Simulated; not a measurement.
**AlPt: the effect of functional**

AlPt:

```
CELL_PARAMETERS angstrom
3.15218 0.00000 0.00000
0.00000 3.15218 0.00000
0.00000 0.00000 3.15218
ATOMIC_POSITIONS crystal
Pt 0.50000 0.50000 0.50000
Al 0.00000 0.00000 0.00000
```

Measurements of this composition are mostly on another form, of space group No. 198.

The cell isn't the ideal one: volume scaled by 1.06.

Alike in all runs:

```yaml
Program: an electronic-structure code
Task: single point
Potentials_or_basis: all-electron LAPW, scalar-relativistic
Basis_error_allowed: 0.001 eV/atom
k_mesh: 9 × 9 × 9
Occupations: fermi-dirac, width 0.05 eV
Spin: no spin polarisation
```

Task: One run gave: pressure -13.8 GPa. Which functional did it use?
A. LDA
B. PBEsol
C. r2SCAN

Result: C.

| functional | cutoff | pressure (GPa) |
| --- | --- | --- |
| LDA | 219 eV (chosen from the basis error) | -18.0 |
| PBEsol | 218 eV (chosen from the basis error) | -14.5 |
| r2SCAN | 218 eV (chosen from the basis error) | -13.8 |

Wall-clock times with 2 atoms in the input: PBEsol single point, 7.5 s; r2SCAN single point, 9.5 s; LDA single point, 10 s. They ran on one thread of AMD EPYC 7R43 (Zen 3). The times give a sense of scale, and aren't a controlled comparison. The hosts were shared with other jobs. The program was a development build.
